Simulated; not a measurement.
S on an O site in MgO

Level of theory: PBE, no spin polarisation, scalar-relativistic; plane waves to 420 eV (PAW set soft_2), k-mesh 2×2×2 shifted by half a step.

The relaxed host crystal (Kohn–Sham gap 4.46 eV):

```
Mg O
1.0
     0.00000    2.12679    2.12679
     2.12679    0.00000    2.12679
     2.12679    2.12679    0.00000
Mg O
1 1
Direct
  0.00000 0.00000 0.00000
  0.50000 0.50000 0.50000
```

Supercell of 32 atoms, rows of the matrix [[-1,3,-1],[3,-1,-1],[-1,-1,-1]] times the cell vectors; S on an O site at (0.500, 0.500, 0.500) in fractions of the cell above. Atoms are relaxed at the host's cell.

Distances from the S atom (Å), by shell of the perfect crystal:

```
shell  perfect crystal  relaxed, charge 0
 6 Mg             2.13               2.28
```

```
charge  gap of the cell on the mesh (eV)           carriers
     0                              5.76  none in the bands
```

On this mesh the host's own supercell has a gap of 5.90 eV.

Formation energy of the neutral defect: 5.20 eV, taking atoms from and to the elements' standard states (no corrections for gases), so it belongs to those chemical potentials alone.

Relaxed cell at charge 0:

```
MgO S_O charge 0
1.0
     4.2536   -4.2536    4.2536
    -4.2536    4.2536    4.2536
    -4.2536   -4.2536   -4.2536
Mg S O
16 1 15
Direct
  0.2500 0.7317 0.9817
  0.5000 0.7500 0.7500
  0.7500 0.7500 0.5000
  0.9817 0.0000 0.9817
  0.2500 0.0000 0.7500
  0.9817 0.7317 0.2500
  0.7500 0.2500 0.0000
  0.5183 0.0000 0.5183
  0.7500 0.0000 0.2500
  0.0000 0.2500 0.7500
  0.5000 0.5000 0.0000
  0.2500 0.2683 0.5183
  0.7500 0.5000 0.7500
  0.5183 0.2683 0.2500
  0.0000 0.5000 0.5000
  0.2500 0.5000 0.2500
  0.2500 0.0000 0.2500
  0.5040 0.0000 0.9960
  0.7500 0.0000 0.7500
  0.9960 0.2540 0.2500
  0.2500 0.2540 0.9960
  0.9960 0.0000 0.5040
  0.7500 0.5000 0.2500
  0.5040 0.2540 0.7581
  0.7581 0.2540 0.5040
  0.9960 0.4919 0.9960
  0.5040 0.7460 0.2500
  0.2500 0.5000 0.7500
  0.7419 0.7460 0.9960
  0.5040 0.5081 0.5040
  0.9960 0.7460 0.7419
  0.2500 0.7460 0.5040
```

Caveats: semilocal functionals make gaps too small, which shifts levels too; small supercell, so energies and levels can be off by tenths of an eV; the atoms kept the symmetry of the start, so a distorted state could lie lower.

Sulfur is isovalent with oxygen, so the neutral substitution leaves no carriers in the bands; the misfit is one of size. The larger sulfide ion pushes its six Mg neighbours out from 2.13 to 2.28 Å, yet the Mg–S contacts stay well short of those in rocksalt MgS, so the impurity remains compressed. The displaced Mg ions in turn press against the oxygens behind them, which lie midway between S and its periodic images and cannot yield. This strain, together with the exchange of strong Mg–O for weaker Mg–S bonding, probably accounts for most of the 5.20 eV formation energy.

The gap shrinks only slightly, from 5.90 to 5.76 eV on the same mesh. That is the direction expected if S 3p states, less tightly bound than O 2p, raise the top of the filled states, but the gap alone neither identifies the orbital character nor establishes a separate level. The solubility limit would require MgS as the competing sulfur-bearing phase, not elemental sulfur.

Timing: 4 of the runs behind this (inputs of 2 to 32 atoms) needed 0.51 to 6.1 s of wall time each, on 8 threads of Arm Neoverse V2. Of these: PBE cell relaxation (2 atoms), 1.4 s; PBE single point (32 atoms), 1.6 s; PBE relaxation (32 atoms), 6.1 s. Launch command: `dft run input.yaml --threads 8 --pin off --max-ram 16384MiB --backend cpu --events-out ev --progress --plain --runs-dir out`. Each time covers all that its run computed. The machines were shared, so the times are rough. The program was a development build.
